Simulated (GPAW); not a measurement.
V:

```xyz
1
Lattice="-1.5144 1.5144 1.5144 1.5144 -1.5144 1.5144 1.5144 1.5144 -1.5144" Properties=species:S:1:pos:R:3 pbc="T T T"
V     0.0000    0.0000    0.0000
```

Base run:

```yaml
Program: GPAW 26.7.0
Functional: PBEsol
Potentials_or_basis: PAW data sets generated in the run's folder for this functional
Cutoff: 600 eV
Basis: pw
k_mesh: 12 × 12 × 12
Occupations: fermi-dirac, width 0.05 eV
Spin: collinear spin, ferromagnetic start
Starting_moments: "[2.0] μB"
Hubbard_terms: V d U = 8 eV
```

Its results: pressure 72.8 GPa; net moment 2.78 μB per cell; site moments V +2.51 μB.

Task: The run is repeated on the same cell with these changes: hubbard terms from V d U = 8 eV to V d U = 1 eV. What comes out?

Result: Pressure -8.2 GPa; net moment 0.41 μB per cell; site moments V +0.33 μB.

Caveats: the U is typed as a test and isn't derived for this compound; the pressure on the cell as given is tens of GPa (some runs).

Run times: of two timed runs behind this (PBEsol+U band structure), the shorter needed 40 s of wall time and the longer 45 s, on one thread of Arm Neoverse V1. The hosts were shared, so the times are rough.
